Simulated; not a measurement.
# Debugging a calculation of Hf2Si

The input below was meant for crystalline Hf2Si, with PBEsol, plane waves and PAW.

```yaml
crystal:
  lattice:
    - [-3.275352224, 3.275352224, 2.582823393]
    - [3.275352224, -3.275352224, 2.582823393]
    - [3.275352224, 3.275352224, -2.582823393]
  atoms:
    - { symbol: Hf, position: [0.84351362, 0.65648638, 0.5] }
    - { symbol: Hf, position: [0.34351362, 0.84351362, 0.18702724] }
    - { symbol: Hf, position: [0.15648638, 0.34351362, 0.5] }
    - { symbol: Hf, position: [0.65648638, 0.15648638, 0.81297276] }
    - { symbol: Si, position: [0.75, 0.75, 0.0] }
    - { symbol: Si, position: [0.25, 0.25, 0.0], spin: 2.0 }
basis:
  ecutwfc: 420
kpoints:
  mp_grid: { grid: [10, 10, 10] }
hamiltonian:
  xc: pbesol
scf:
  occupations: { method: gaussian, width: 0.1 }
output:
  forces: true
  stress: true
  eigenvalues: true
  populations: true
magnetization:
  spin_polarized: false
```

Command:

```bash
dft run input.yaml --threads 1 --pin off --max-ram 2560MiB --backend cpu --events-out ev --progress --plain --runs-dir out
```

The program printed:

```text
Error: inconsistent input (magnetization.spin_polarized): false but per-atom `spin:`, `per_species`, `initial_magnetization`, `magnetic_field`, or `spin_locking` is set
```

**Question.** Which fault does the input hold?
A. Starting moments without spin polarisation
B. Lattice vectors in bohr read as angstrom
C. A smearing wider than the gap allows
D. A relaxation cut at too few steps
E. A charge on a gapped cell under fixed occupations

**Answer.** A. Moments need two spin channels. The cure is the moments removed, as this run is meant to be without spin (a magnetic crystal would need spin polarisation switched on instead).

Mended input, as a difference:

```diff
 crystal:
   atoms:
-    - { symbol: Si, position: [0.25, 0.25, 0.0], spin: 2.0 }
+    - { symbol: Si, position: [0.25, 0.25, 0.0] }
-magnetization:
-  spin_polarized: false
```

Result of the mended run: a pressure of -2.40 GPa, a largest force of 0.044 eV/Å, no gap.

The mended run took 80 s on 1 thread of Intel(R) Xeon(R) Processor @ 2.50GHz (Skylake/Cascade Lake), with other jobs on the host, peak memory 0.77 GiB.